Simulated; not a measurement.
Convergence test, LiCd

Computed with DFT PBE, scalar-relativistic, plane waves, PAW.

```xyz
4
Lattice="-0.0626 3.3526 3.3316 3.2727 -0.0334 3.3024 3.2763 3.3270 -0.0370" Properties=species:S:1:pos:R:3 pbc="T T T"
Li    1.5802    1.6667    1.7159
Li    0.0874    0.0967   -0.0895
Cd    4.8867    4.8995    5.0270
Cd    3.2127    3.1933    3.1199
```

* plane-wave cutoff: 420 eV
* occupation rule: Gaussian smearing, 0.1 eV
* spin treatment: unpolarised

The atoms are held and the k-point mesh is swept. Energies are extrapolated to zero smearing and count from the reference run, 8×8×8. The cell was strained and its atoms displaced at random, so that forces don't vanish. The meshes are Γ-centred. Pressure is positive in compression.

**Question.** Tried: 1×1×1, 2×2×2, 4×4×4, 6×6×6, 8×8×8. From which k-point mesh on does the energy per atom stay within 100, 10 and 1 meV of the reference?

**Answer.** 4×4×4 for 100 meV, 4×4×4 for 10 meV, none but the reference for 1 meV. The reference itself isn't shown to be converged. At 4×4×4, where the energy is within 10 meV, force components still miss by up to 0.096 eV/Å, where the largest force is 0.882 eV/Å.

```
 mesh  ΔE (meV/atom) P (GPa) largest change of a force component (eV/Å) irreducible points
1×1×1           3446    20.25                                       6.032                   1
2×2×2            129     0.28                                       0.330                   8
4×4×4          -7.05     2.43                                       0.096                  36
6×6×6           5.05     2.21                                       0.020                 112
8×8×8           0.00     2.10                                       0.000                 260
```

Timing: 5 timed runs behind this (PBE single point; inputs of 4 atoms) took 0.5 to 23 s of wall time each (median 3.8 s), on 2 threads (processor not recorded). The program was a development build.
